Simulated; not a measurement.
Input and command of a plane-wave DFT calculation:

```yaml
crystal:
  lattice:
    - [7.40550514, 0.0, 0.0]
    - [0.0, 7.40550514, 0.0]
    - [0.0, 0.0, 4.36522548]
  atoms:
    - { symbol: K, position: [0.0, 0.5, 0.5] }
    - { symbol: K, position: [0.5, 0.0, 0.5] }
    - { symbol: Pt, position: [0.0, 0.0, 0.0] }
    - { symbol: Br, position: [0.76573019, 0.76573019, 0.0] }
    - { symbol: Br, position: [0.23426981, 0.23426981, 0.0] }
    - { symbol: Br, position: [0.76573019, 0.23426981, 0.0] }
    - { symbol: Br, position: [0.23426981, 0.76573019, 0.0] }
basis:
  ecutwfc: 420
kpoints:
  mp_grid: { grid: [4, 4, 4] }
hamiltonian:
  xc: pbe
scf:
  occupations: { method: gaussian, width: 0.1 }
  lower_state_search: "off"
output:
  forces: true
  stress: true
  eigenvalues: true
```

```bash
dft run input.yaml --threads 1 --pin off --max-ram 2560MiB --backend cpu --events-out ev --progress --plain --runs-dir out
```

Processor: Arm Neoverse V2, 1 thread, on a host shared with other jobs.

Question: How long does it run, and how much memory does it take?

Answer: About 7.8 s on 1 thread of Arm Neoverse V2 (shared host), peak memory 0.47 GiB. 
